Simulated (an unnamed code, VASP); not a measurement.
MgSe in VASP and in the unnamed code

INCAR

```
SYSTEM = MgSe
PREC     = Accurate       ! precision mode
ENCUT    = 520            ! plane-wave cutoff, eV
EDIFF    = 1E-6           ! SCF threshold, eV
ISMEAR   = 0              ! smearing method
SIGMA    = 0.02           ! smearing width, eV
LREAL    = .False.        ! projectors in reciprocal space
LASPH    = .True.         ! aspherical terms in the spheres
NELM     = 100            ! most SCF steps
ALGO     = Fast           ! electronic algorithm
ISIF     = 2              ! what is computed and relaxed
LWAVE    = .False.        ! write WAVECAR
LCHARG   = .False.        ! write CHGCAR
GGA      = PE             ! functional
NBANDS   = 11             ! bands
```

File KPOINTS:

```
regular mesh
0
Gamma
  8 8 8
  0 0 0
```

POSCAR

```
MgSe
1.0
    0.3270600000      2.9617735950      2.9617735950
    2.9617735950      0.3270600000      2.9617735950
    2.9617735950      2.9617735950      0.3270600000
Mg Se
1 1
Direct
    0.0000000000      0.0000000000      0.0000000000
    0.5000000000      0.5000000000      0.5000000000
```

Input for the unnamed code:

```yaml
crystal:
  lattice:
    - [0.32706, 2.961773595, 2.961773595]
    - [2.961773595, 0.32706, 2.961773595]
    - [2.961773595, 2.961773595, 0.32706]
  atoms:
    - { symbol: Mg, position: [0.0, 0.0, 0.0] }
    - { symbol: Se, position: [0.5, 0.5, 0.5] }
basis:
  ecutwfc: 420
kpoints:
  mp_grid: { grid: [8, 8, 8] }
hamiltonian:
  xc: pbe
scf:
  occupations: { method: gaussian, width: 0.02 }
output:
  forces: true
  stress: true
  eigenvalues: true
```

Alike in both runs: task single point; functional PBE; k mesh 8 × 8 × 8; occupations gaussian, width 0.02 eV; no spin polarisation.

```csv
,VASP,unnamed code
version,VASP 6.6.1,unnamed code
potentials or method,"VASP PAW PBE potentials, release 64 (Mg, Se)","scalar-relativistic, plane waves, PAW"
plane-wave cutoff (eV),520,420
valence electrons in the cell,8,26
```

|  | VASP | unnamed code | unnamed code less VASP |
| --- | --- | --- | --- |
| gap on the k mesh at the Fermi level (eV) | 0.81 | 0.83 | +0.022 |
| least direct gap on the mesh (eV) | 0.88 | 0.89 | +0.014 |
| pressure (GPa) | -2.0 | -1.9 | +0.13 |
| largest component of the traceless stress (GPa) | 5.47 | 5.47 | -0.006 |

With one functional, cell and mesh, what is left measures potentials, basis and numerics. The two sets of potentials don't hold the same shells in valence.

A k mesh can miss the band edges.

Run times:

- unnamed code: 5.1 s of wall time on 1 thread (processor not recorded), started by `dft run input.yaml --threads 1 --pin off --max-ram 1331MiB --backend cpu --events-out ev --progress --plain --runs-dir out`.

Each run was timed once on a host shared with other jobs, which can slow it. A time includes anything else that the run computed. The unnamed code was a development build.
